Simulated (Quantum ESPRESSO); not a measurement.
## LiO under changes of volume

One of the cells (8.175 Å³/atom); the others are scaled copies at fixed shape and fractional positions:

```
O Li
1.0
     2.53812    0.00000    0.00000
     0.00000    2.53812    0.00000
     0.00000    0.00000    2.53812
O Li
1 1
Direct
  0.00000 0.00000 0.00000
  0.50000 0.50000 0.50000
```

The cell comes from a database or a generator and needn't be the stable form of this composition.

- Program: Quantum ESPRESSO 7.5
- Functional: LDA
- Potentials or basis: PseudoDojo 0.4.1 SR LDA standard
- Cutoff: 1143 eV
- Density cutoff: 4572 eV
- k mesh: 10 × 10 × 10
- Occupations: fermi-dirac, width 0.05 eV
- Spin: no spin polarisation

```tsv
volume (Å³/atom)	energy over the lowest point (meV/atom)	pressure (GPa)
7.685	0.00	-9.0
7.848	9.95	-10.4
8.012	21.31	-11.7
8.175	33.93	-12.9
8.339	47.65	-13.9
8.502	?	?
8.666	77.87	-15.6
```

What does the run at 8.502 Å³/atom give?

Energy over the lowest point 62.33 meV/atom; pressure -14.8 GPa.

Worked out: A Birch-Murnaghan fit of order 3 (a polynomial in V^(-2/3)) to the other rows has no minimum within the range. It gives 62.29 meV/atom at 8.502 Å³/atom, against the run's 62.33, and -dE/dV = -14.8 GPa, against -14.8.

Energies are extrapolated to zero smearing.

Caveats: an odd number of electrons without spin polarisation forces a metal; a magnetic or distorted state may lie lower.

Time and hardware: 7 timed runs behind this (LDA single point; inputs of 2 atoms) needed 8.4 to 9.1 s of wall time each (median 8.6 s), on one thread of Arm Neoverse V1. Launch command: `OMP_NUM_THREADS=1 pw.x -in pw.in > pw.out`. The hosts were shared with other jobs.
